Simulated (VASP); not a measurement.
Here is a VASP 6.6.1 calculation.

Contents of INCAR:

```
PREC = Accurate ; ENCUT = 600
EDIFF = 1E-7 ; ISMEAR = 0
SIGMA = 0.03 ; LREAL = False
LASPH = True ; NELM = 80
ALGO = Normal ; ISIF = 3
LWAVE = False ; LCHARG = False
METAGGA = R2SCAN ; LMIXTAU = True
IBRION = 2 ; NSW = 90
EDIFFG = -0.005 ; KPAR = 4
```

The input KPOINTS:

```
regular mesh
0
Gamma
  4 4 4
```

The input POSCAR:

```
As2O3                                   
1.0
    0.0000000000      5.5677223944      5.5677223944
    5.5677223944      0.0000000000      5.5677223944
    5.5677223944      5.5677223944     -0.0000000000
  As              O             
     8    12
Direct
     0.3969750167440224    0.3969750167440224    0.3969750167440224
     0.4409250502320671    0.8530249832559776    0.8530249832559776
     0.3969750167440224    0.3969750167440224    0.8090749497679330
     0.8530249832559776    0.4409250502320671    0.8530249832559776
     0.8090749497679330    0.3969750167440224    0.3969750167440224
     0.8530249832559776    0.8530249832559776    0.8530249832559776
     0.3969750167440224    0.8090749497679330    0.3969750167440224
     0.8530249832559776    0.8530249832559776    0.4409250502320671
     0.9239047164601163    0.5760952835398837    0.5760952835398837
     0.3260952835398837    0.6739047164601163    0.3260952835398837
     0.5760952835398837    0.9239047164601163    0.9239047164601163
     0.6739047164601163    0.3260952835398837    0.6739047164601163
     0.5760952835398837    0.9239047164601163    0.5760952835398837
     0.3260952835398837    0.3260952835398837    0.6739047164601163
     0.9239047164601163    0.5760952835398837    0.9239047164601163
     0.6739047164601163    0.6739047164601163    0.3260952835398837
     0.3260952835398837    0.6739047164601163    0.6739047164601163
     0.5760952835398837    0.5760952835398837    0.9239047164601163
     0.6739047164601163    0.3260952835398837    0.3260952835398837
     0.9239047164601163    0.9239047164601163    0.5760952835398837
```

Potentials or basis: VASP PAW PBE potentials, release 64 (As, O).

The run is started by

```sh
$ cat potpaw_PBE.64/As/POTCAR potpaw_PBE.64/O/POTCAR > POTCAR
$ mpirun -np 4 vasp_std > vasp.out
```

Problem. Predict the relaxed cell.

Solution. a = 7.849 Å, b = 7.849 Å, c = 7.849 Å, α = 60.00°, β = 60.00°, γ = 60.00°.

Problem. Predict the space group after relaxing (to 0.05 Å).

Solution. Fd-3m (No. 227).

Problem. What does it give for the band gap on the k mesh?

Solution. 4.56 eV, indirect (least direct gap 4.60 eV).

Problem. Estimate the relaxed volume.

Solution. 17.10 Å³/atom.

Step by step:
```csv
step,energy change (eV),largest force (eV/Å),pressure (GPa),volume (Å³)
1,0.0000,0.0040,-0.09,345.19
2,-0.0001,0.0383,0.06,344.70
3,-0.0001,0.0266,0.01,344.85
4,-0.0002,0.0242,0.01,344.66
5,-0.0005,0.0168,0.02,344.07
6,-0.0008,0.0240,0.05,342.91
7,-0.0010,0.0197,-0.08,342.82
8,-0.0010,0.0165,-0.07,342.83
9,-0.0010,0.0204,0.00,342.46
10,-0.0011,0.0063,-0.03,342.60
11,-0.0011,0.0098,0.00,342.43
12,-0.0011,0.0121,0.02,342.32
13,-0.0011,0.0069,0.01,342.27
14,-0.0011,0.0059,-0.01,342.18
15,-0.0011,0.0053,-0.01,342.13
16,-0.0011,0.0050,-0.01,341.98
```

Caveat: the PAW data sets were made with another functional, which shifts forces and pressure a little. r2SCAN opens gaps a little over a GGA but as a rule still falls short of measured ones.

Timing: the r2SCAN cell relaxation behind this (20 atoms in its input) took 52 min of wall time on 4 MPI ranks of Intel Xeon Platinum 8488C (Sapphire Rapids). The host was shared, so the time is rough.
